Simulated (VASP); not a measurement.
TiPbO3:

```xyz
5
Lattice="3.9690 0.0000 0.0000 0.0000 3.9690 0.0000 0.0000 0.0000 3.9690" Properties=species:S:1:pos:R:3 pbc="T T T"
Pb    0.0000    0.0000    0.0000
Ti    1.9845    1.9845    1.9845
O     0.0000    1.9845    1.9845
O     1.9845    1.9845    0.0000
O     1.9845    0.0000    1.9845
```

Measurements of this composition are mostly on another form, of space group No. 99.

Base run:

```yaml
Program: VASP 6.6.1
Functional: PBEsol
Potentials_or_basis: VASP PAW PBE potentials, release 64 (Pb_d, Ti_sv, O)
Cutoff: 520 eV
k_mesh: 7 × 7 × 7
Occupations: fermi-dirac, width 0.05 eV
Spin: no spin polarisation
```

Its results: band gap on the k mesh 1.79 eV, indirect (least direct gap 1.80 eV); pressure -6.4 GPa.

Task: The run is repeated on the same cell with these changes: functional from PBEsol to PBE; further incar settings from ALGO = Normal; EDIFF = 1e-06; NBANDS = 30 to ALGO = Normal; EDIFF = 1e-07; NBANDS = 30. What comes out?

Result: Band gap on the k mesh 1.83 eV, indirect (least direct gap 1.83 eV); pressure 0.0 GPa.

Caveats: spin-orbit coupling is left out, which as a rule narrows the gap of such compounds by several tenths of an eV; the mesh misses the band edges, which the band path finds closer together; the PAW data sets were made with another functional, which shifts forces and pressure a little (some runs).

Wall-clock times with 5 atoms in the input: PBE band structure, 86 s; PBEsol band structure, 2 min. They ran on one MPI rank of Intel Xeon Platinum 8488C (Sapphire Rapids). Launch command: `mpirun -np 1 vasp_std > vasp.out`. The times give a sense of scale, and aren't a controlled comparison. The hosts were shared with other jobs.
